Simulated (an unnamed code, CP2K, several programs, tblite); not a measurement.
Energy against volume for MgV2O6 (started from an entry of an open crystallographic database), at fixed shape and fractional coordinates, computed by several methods (PBE and r2SCAN, where shown, with plane waves in the unnamed code); the cell shown is that of r2SCAN. With free coordinates or axes held, a curve is too stiff, and on another method's shape its minimum isn't the method's own volume. It is monoclinic, C2/m (No. 12); a = 9.726 Å, b = 3.464 Å, c = 6.990 Å, β = 98.8° in the conventional setting, 12.93 Å³ an atom. Mg is surrounded by 6 O at 2.02–2.19 Å; V is surrounded by 5 O at 1.63–2.06 Å; O is surrounded by 1 V at 1.63 Å and 1 Mg at 2.02 Å; O is surrounded by 3 V at 1.85–2.06 Å; O is surrounded by 1 V at 1.68 Å and 2 Mg at 2.19 Å. Calculated for a static, non-magnetic cell. Energies count from each curve's lowest point; fits are third-order Birch-Murnaghan.

```
CELL_PARAMETERS angstrom
4.83007 -1.73207 0.56336
4.83007 1.73207 0.56336
-1.85952 0.00000 6.73795
ATOMIC_POSITIONS crystal
Mg 0.00000 0.00000 0.00000
V 0.74838 0.74838 0.30988
V 0.25162 0.25162 0.69012
O 0.89734 0.89734 0.23115
O 0.10266 0.10266 0.76885
O 0.77726 0.77726 0.60813
O 0.22274 0.22274 0.39187
O 0.62127 0.62127 0.11826
O 0.37873 0.37873 0.88174
```

**Question.** r2SCAN, on the shape of its own relaxed cell, gives
```csv
V (Å³/atom),E (meV/atom)
12.154,28.01
12.542,6.67
12.930,0.00
13.318,5.92
13.706,22.64
```
What equilibrium volume and bulk modulus follow?

**Answer.** V₀ = 12.93 Å³ an atom and B₀ = 173 GPa.

**Question.** PBE, on the shape of its own relaxed cell, gives

| V (Å³/atom) | E (meV/atom) |
| --- | --- |
| 12.923 | 26.06 |
| 13.335 | 6.18 |
| 13.748 | 0.00 |
| 14.160 | 5.55 |
| 14.572 | 21.13 |

What equilibrium volume and bulk modulus follow?

**Answer.** V₀ = 13.75 Å³ an atom and B₀ = 151 GPa.

light PBE (260 eV and a coarse mesh), on the shape of the cell shown:
```
V (Å³/atom)  E (meV/atom)
     11.896         88.29
     12.413         37.77
     12.930          2.10
     13.447          0.00
     13.964         16.95
     14.481         55.80
```
The points scatter about the fit by more than 0.3 meV an atom, since at so low a cutoff the number of plane waves jumps with the volume, so no fit is quoted.

PBE/SZV (CP2K), on the shape of the cell shown:
```
V (Å³/atom)  E (meV/atom)
     11.378        269.47
     12.154        107.78
     12.930         26.99
     13.706          0.00
     14.481         15.19
```
The points scatter about the fit by more than 0.3 meV an atom, so no fit is quoted.

GFN1-xTB (tblite), on the shape of the cell shown, as a cluster of 108 atoms at the zone centre:
```tsv
V (Å³/atom)	E (meV/atom)
11.378	0.84
12.154	0.00
12.930	27.28
13.706	73.55
14.481	132.64
```
This method gives a far smaller gap than DFT, or none.
V₀ = 11.77 Å³ an atom and B₀ = 105 GPa.

Wall-clock times, where recorded: PBE single point in the unnamed code (11 runs, 9 atoms), 1.2 to 5.8 s each on 2 threads; r2SCAN single point in the unnamed code (5 runs, 9 atoms), 13 to 16 s each on 2 threads. They ran on Arm Neoverse V2. Each time covers all that its run computed. The hosts were shared, and the unnamed code was a development build.
